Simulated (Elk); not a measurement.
Crystal: KCl.

```
K Cl
1.0
     3.83920    0.00000    0.00000
     0.00000    3.83920    0.00000
     0.00000    0.00000    3.83920
K Cl
1 1
Cartesian
  0.0000 0.0000 0.0000
  1.9196 1.9196 1.9196
```

Measurements of this composition are mostly on another form, of space group No. 225.

Program: Elk 11.2.3 (patched build). Alike in all runs: task band structure; potentials or basis APW+lo; no spin polarisation; cell as given; k mesh 7 × 7 × 7; smearing fermi-dirac 0.05 eV; rgkmax 8.

Q: Order these runs on this cell by their band gap on the k mesh, lowest first.
A. level LDA; epspot 1e-06; tforce yes
B. level PBEsol; epspot 1e-06; tforce yes
C. level TB-mBJ; mixtype 1; beta0 0.15; metagga yes

A: A (4.39 eV), B (4.66 eV), C (7.71 eV).

Caveats: this is a model potential without an energy functional, so only levels have meaning (some runs).

Wall times with 2 atoms in the input: LDA band structure, 9.3 s; PBEsol band structure, 9.6 s; TB-mBJ band structure, 35 s. They ran on 2 threads of Arm Neoverse V2. Launch command: `OMP_NUM_THREADS=2 elk`. This isn't a like-for-like benchmark. The hosts were shared with other jobs.
